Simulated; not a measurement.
Te: stiffness from a series of strains

```yaml
crystal:
  lattice:
    - [4.45800, 0.00000, 0.00000]
    - [-2.22900, 3.86074, 0.00000]
    - [0.00000, 0.00000, 5.92500]
  atoms:
    - { symbol: Te, position: [0.74500, 0.00000, 0.33333] }
    - { symbol: Te, position: [0.00000, 0.74500, 0.66667] }
    - { symbol: Te, position: [0.25500, 0.25500, 0.00000] }
```

Atoms are numbered in the order listed.

The cell is COD entry 1531230, as deposited and not checked against the literature; nothing was relaxed.

Spin–orbit coupling is left out, though it moves levels of the heavy atoms by tenths of an eV or more.

Method: DFT, LDA, all-electron LAPW, scalar-relativistic.

Numerical set-up: a Γ-centred 9×9×6 k mesh, Fermi–Dirac smearing of 0.08 eV, basis error target 0.5 meV/atom, no spin polarisation.

The strain is applied along the Cartesian axes of the cell as listed (the other components stay zero). Fractional coordinates are held (clamped ions).

σ is the change of stress from the unstrained cell, whose pressure is -0.30 GPa (positive in compression); in σ tension is positive, so slopes are stress–strain coefficients at that pressure.

Only quantities that a quadratic follows smoothly over the whole series are listed; rougher ones are left out.

```
    εzz  σzz (GPa)  σxx (GPa)
-0.0300      -3.41      -1.65
-0.0200      -2.23      -1.06
 0.0000       0.00       0.00
 0.0100       1.05       0.47
 0.0200       2.05       0.90
 0.0300       3.01       1.30
```

(1) Fit the series and read off the stiffness at zero strain.

(2) One run, at εzz = -0.0100, is withheld. Predict its row.

## Answers

(1) Least-squares fits y = p0 + p1 x + p2 x² to the rows give σzz (GPa): p1 = 107, p2 = -220; σxx (GPa): p1 = 49.1, p2 = -190. So C33 = 107 GPa and C13 = 49 GPa, for these axes.

(2) The fits give -1.09, -0.51; the run gave -1.09, -0.51.

Run times: 7 timed runs behind this (inputs of 3 atoms) needed 67 s to 2 min of wall time each (median 72 s), on one thread of Arm Neoverse V2 or Intel Xeon Platinum 8488C (Sapphire Rapids). Launch command: `dft run input.yaml --threads 1 --pin off --max-ram 6144MiB --backend cpu --events-out ev --progress --plain --runs-dir out`. The hosts were shared, so the times are rough. The program was a development build.
